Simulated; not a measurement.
These are results of DFT PBE, scalar-relativistic, plane waves, PAW, not measurements. Settings: cutoff 420 eV, Γ-centred meshes spaced at most about 0.3 Å⁻¹, and about 0.25 Å⁻¹ or finer for metals (2π included), Gaussian smearing. Spin is collinear in cells that carry moments; the others ran without spin or lost their moments.

These are static total energies at zero pressure.

Task: Which of these relaxed structures of RuF4 is the lowest in energy?
1.
(no moments)
```
CELL_PARAMETERS angstrom
-2.85946 2.85946 2.85946
2.85946 -2.85946 2.85946
2.85946 2.85946 -2.85946
ATOMIC_POSITIONS crystal
Ru 0.00000 0.00000 0.00000
F 0.37325 0.37325 0.37325
F 0.62675 0.00000 0.00000
F 0.00000 0.00000 0.62675
F 0.00000 0.62675 0.00000
```

2.
(no moments)
```
CELL_PARAMETERS angstrom
5.68279 0.00000 0.00000
0.00000 5.68279 0.00000
0.00000 0.00000 2.63849
ATOMIC_POSITIONS crystal
Ru 0.00000 0.00000 0.00000
F 0.19800 0.19800 0.50000
F 0.80200 0.19800 0.50000
F 0.19800 0.80200 0.50000
F 0.80200 0.80200 0.50000
```

3.
(opposed moments near 1.0 μB)
```
CELL_PARAMETERS angstrom
5.17046 0.00000 0.00000
0.00000 5.43131 0.00000
0.00000 -2.59141 5.47441
ATOMIC_POSITIONS crystal
Ru 0.00000 0.50000 0.50000
Ru 0.50000 0.00000 0.50000
F 0.33053 0.71431 0.57974
F 0.83053 0.78569 0.42026
F 0.16947 0.21431 0.57974
F 0.66947 0.28569 0.42026
F 0.89834 0.68792 0.82144
F 0.10166 0.31208 0.17856
F 0.39834 0.81208 0.17856
F 0.60166 0.18792 0.82144
```

Result: 3. The next of these, cell 1, lies 0.35 eV/atom higher. Forms: cell 3 P2_1/c; cell 1 I-43m; cell 2 P4/mmm. Counting F atoms around Ru (those within 1.25 times the shortest such distance or 1.15 times the sum of covalent radii): cell 3 has Ru 6; cell 1 has Ru 4; cell 2 has Ru 8. Origin: cell 1 and cell 2, invented; cell 3, reached from a Materials Project cell.

Weakly bound directions are ill-defined at this level, which has no dispersion term (P2_1/c, I-43m, P4/mmm), and this can change margins and order among such cells. A magnetic state wasn't ruled out in cells without spin, among them P4/mmm. Another magnetic order may lie lower. Cells relaxed within their symmetry can be saddle points. Some structure types and database cells were kept out of the candidates from the start, so a known form may be missing.
